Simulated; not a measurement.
Theory: DFT PBE, scalar-relativistic, plane waves, PAW. All cells share a 420 eV cutoff and Γ-centred k meshes spaced about 0.3 Å⁻¹ or finer (0.25 for metals, 2π included). No spin polarisation.

A is a structure of SrPd5 on record, a cell as deposited in COD. B is the lowest cell that a search over 26 trial structures found without seeing A, relaxed at this level.

A.

```cif
data_structure
_symmetry_space_group_name_H-M 'P6/mmm'
_symmetry_Int_Tables_number 191
_cell_length_a 5.4110
_cell_length_b 5.4110
_cell_length_c 4.4160
_cell_angle_alpha 90.000
_cell_angle_beta 90.000
_cell_angle_gamma 120.000
_cell_volume 111.97
loop_
_atom_site_label
_atom_site_type_symbol
_atom_site_symmetry_multiplicity
_atom_site_Wyckoff_symbol
_atom_site_fract_x
_atom_site_fract_y
_atom_site_fract_z
_atom_site_occupancy
Sr1 Sr 1 a 0.00000 0.00000 0.00000 1
Pd1 Pd 2 c 0.33333 0.66667 0.00000 1
Pd2 Pd 3 g 0.50000 0.00000 0.50000 1
```

B.

```cif
data_structure
_symmetry_space_group_name_H-M 'P6/mmm'
_symmetry_Int_Tables_number 191
_cell_length_a 5.4597
_cell_length_b 5.4597
_cell_length_c 4.4339
_cell_angle_alpha 90.000
_cell_angle_beta 90.000
_cell_angle_gamma 120.000
_cell_volume 114.46
loop_
_atom_site_label
_atom_site_type_symbol
_atom_site_symmetry_multiplicity
_atom_site_Wyckoff_symbol
_atom_site_fract_x
_atom_site_fract_y
_atom_site_fract_z
_atom_site_occupancy
Sr1 Sr 1 a 0.00000 0.00000 0.00000 1
Pd1 Pd 2 c 0.66667 0.33333 0.00000 1
Pd2 Pd 3 g 0.50000 0.00000 0.50000 1
```

Problem. Relax A in the same way. Is it the structure of B, and which is lower?

Solution. A relaxes into the same structure; its volume changes by 2.2 % to 19.08 Å³/atom. The two are level, and the search found it.

Some candidate types were left out of the draw beforehand, so a known form may be missing.

Time and hardware: 3 of the runs behind this (PBE cell relaxation; inputs of 6 atoms) took 1.7 to 2.3 min of wall time each, on one thread of Intel Xeon at 2.5 GHz (Skylake/Cascade Lake). Launch command: `dft run input.yaml --threads 1 --pin off --max-ram 2560MiB --backend cpu --events-out ev --progress --plain --runs-dir out`. The hosts were shared, and the program was a development build.
